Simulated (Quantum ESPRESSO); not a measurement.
HgF2:

```
Hg F
1.0
     0.00000    2.77000    2.77000
     2.77000    0.00000    2.77000
     2.77000    2.77000    0.00000
Hg F
1 2
Direct
  0.00000 0.00000 0.00000
  0.75000 0.75000 0.75000
  0.25000 0.25000 0.25000
```

Base run:

* Program: Quantum ESPRESSO 7.5
* Functional: PBEsol
* Potentials or basis: GBRV 1.5 PBEsol
* Cutoff: 612 eV
* Density cutoff: 4898 eV
* k mesh: 8 × 8 × 8
* Occupations: fermi-dirac, width 0.05 eV
* Spin: no spin polarisation

Its results: band gap on the k mesh 0.69 eV, direct; pressure 0.3 GPa.

Question: The run is repeated on the same cell with these changes: functional from PBEsol to LDA; potentials or basis from GBRV 1.5 PBEsol to GBRV 1.5 LDA. What comes out?

Answer: Band gap on the k mesh 0.58 eV, direct; pressure -4.6 GPa.

Caveats: spin-orbit coupling is left out, which moves the levels of the heavy elements.

Wall-clock times with 3 atoms in the input: PBEsol band structure, 15 s; LDA band structure, 16 s. They ran on 2 MPI ranks of Intel Xeon 6975P-C (Granite Rapids). The times give a sense of scale, and aren't a controlled comparison. The hosts were shared, so the times are rough.
